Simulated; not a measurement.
Pressure against volume: AgO

```cif
data_structure
_symmetry_space_group_name_H-M 'P 1'
_symmetry_Int_Tables_number 1
_cell_length_a 3.4054
_cell_length_b 3.4054
_cell_length_c 3.4054
_cell_angle_alpha 60.000
_cell_angle_beta 60.000
_cell_angle_gamma 60.000
_cell_volume 27.93
loop_
_atom_site_label
_atom_site_type_symbol
_atom_site_fract_x
_atom_site_fract_y
_atom_site_fract_z
_atom_site_occupancy
Ag1 Ag 0.00000 0.00000 0.00000 1
O1 O 0.75000 0.75000 0.75000 1
```

The runs use the primitive cell with vectors (0.000, 2.408, 2.408), (2.408, 0.000, 2.408), (2.408, 2.408, 0.000) Å, to which the k mesh refers.

The cell comes from COD entry 7109246, which wasn't checked; take it as a given geometry.

Methods: DFT, PBE, all-electron LAPW, scalar-relativistic; DFT, PBE, PAW with the program's default frozen-core files, scalar-relativistic.

For LAPW: a Γ-centred 9×9×9 k mesh, Fermi–Dirac smearing of 0.02 eV, basis error target 0.5 meV/atom, no spin polarisation. PAW takes a cutoff of 420 eV at this cell. The runs share mesh, smearing and spin set-up. Plane-wave (PAW) pressures include the program's estimate of the Pulay term.

The cell above is scaled evenly, with fractional coordinates and shape held.

```tsv
V/V(cell)	V (Å³/atom)	P, LAPW (GPa)	P, PAW (GPa)	free energy over the lowest listed, PAW (meV/atom)
0.9500	13.265	?	?	?
0.9750	13.614	22.62	22.52	104.5
1.0000	13.963	17.98	17.88	60.6
1.0250	14.312	13.91	13.82	26.1
1.0500	14.661	10.36	10.27	0.0
```

Q: Fill in the row V/V(cell) = 0.9500.

A: P, LAPW (GPa) = 27.94, P, PAW (GPa) = 27.83, free energy over the lowest listed, PAW (meV/atom) = 159.2.

Time and hardware: 10 timed runs behind this (inputs of 2 atoms) needed 2.3 to 26 s of wall time each (median 17 s), on one thread (processor not recorded). The program was a development build.
